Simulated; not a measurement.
## CaTl$_{3}$ (Pm-3m): electronic heat capacity and spin susceptibility from the density of states

Computed with DFT PBE, scalar-relativistic, plane waves, PAW.

Plane waves to 420 eV, a k mesh through Γ of 10×10×10 on the computed 4-atom cell and Gaussian smearing (0.10 eV); no spin polarisation.

Relaxed cell: Pm-3m, a = 4.888 Å, b = 4.888 Å, c = 4.888 Å, α = 90.00°, β = 90.00°, γ = 90.00°, 4 atoms in the primitive cell. Whether it is the stable form of this composition wasn't checked.

The density of states at the Fermi level is 2.029 states/eV in the cell of 4 atoms (1 formula unit; both spins, tetrahedra on a 15×15×15 mesh).

What Sommerfeld coefficient and Pauli susceptibility does this give?

Per formula unit N(E_F) = 2.029 states/eV. γ = (π²/3) k_B² N(E_F) N_A = 2.357 mJ/(mol K²) per state/eV, so γ = 4.8 mJ/(mol K²), a mole of formula units. χ_P = μ_B² N(E_F) N_A = 3.23×10⁻⁵ emu/mol per state/eV gives 6.6×10⁻⁵ emu/mol. This is the bare band result: a measured γ of the same phase is as a rule larger by a factor 1 + λ from phonons and spin fluctuations, the spin part of χ is larger by the Stoner factor, and a measured χ also holds orbital and core terms. N(E_F) at one energy is sensitive to the mesh where the density of states has sharp peaks.

Spin-orbit coupling is left out, which matters for the bands of heavy elements.

Cost: 1 run of about 0.96 core-minutes, on Arm Neoverse V1 (shared hosts).